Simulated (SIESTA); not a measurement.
# Ti2Pd under changes of volume

One of the cells (15.999 Å³/atom); the others are scaled copies at fixed shape and fractional positions:

```
CELL_PARAMETERS angstrom
-1.54500 1.54500 5.02700
1.54500 -1.54500 5.02700
1.54500 1.54500 -5.02700
ATOMIC_POSITIONS crystal
Pd 0.00000 0.00000 0.00000
Ti 0.66000 0.66000 0.00000
Ti 0.34000 0.34000 0.00000
```

- Program: SIESTA 5.4.2
- Functional: PBEsol
- Potentials or basis: PseudoDojo 0.4 standard (PBEsol files)
- Basis: DZP (energy shift 0.003 Ry; two zetas on semicore shells)
- Grid cutoff: 800 Ry
- Energy shift: 0.003 Ry
- k mesh: 12 × 12 × 12
- Occupations: fermi-dirac, width 0.05 eV
- Spin: no spin polarisation

```tsv
volume (Å³/atom)	energy over the lowest point (meV/atom)	pressure (GPa)	largest force (eV/Å)
15.039	13.97	7.3	0.873
15.359	3.30	3.5	0.778
15.679	0.00	-0.1	0.701
15.999	3.29	-3.2	0.638
16.319	12.39	-5.9	0.574
16.639	26.71	-8.4	0.514
16.959	?	?	?
```

Problem. What does the run at 16.959 Å³/atom give?

Solution. Energy over the lowest point 45.94 meV/atom; pressure -10.7 GPa; largest force 0.468 eV/Å.

Worked out: A Birch-Murnaghan fit of order 3 (a polynomial in V^(-2/3)) to the other rows has its minimum at 15.67 Å³/atom with B0 = V·E''(V) = 161 GPa and B' = 4.7 at fixed shape and positions, which overstates the stiffness. It gives 45.64 meV/atom at 16.959 Å³/atom, against the run's 45.94, and -dE/dV = -10.6 GPa, against -10.7.

Energies are extrapolated to zero smearing.

Caveats: the basis of atomic orbitals isn't converged, which shifts pressures, moduli and gaps.

Timing: 7 timed runs behind this (PBEsol single point; inputs of 3 atoms) took 3.2 to 4.2 min of wall time each (median 3.7 min), on one thread of Arm Neoverse V2. Launch command of the longest: `siesta Ti2Pd.fdf > Ti2Pd.out 2>&1`. The hosts were shared, so the times are rough.
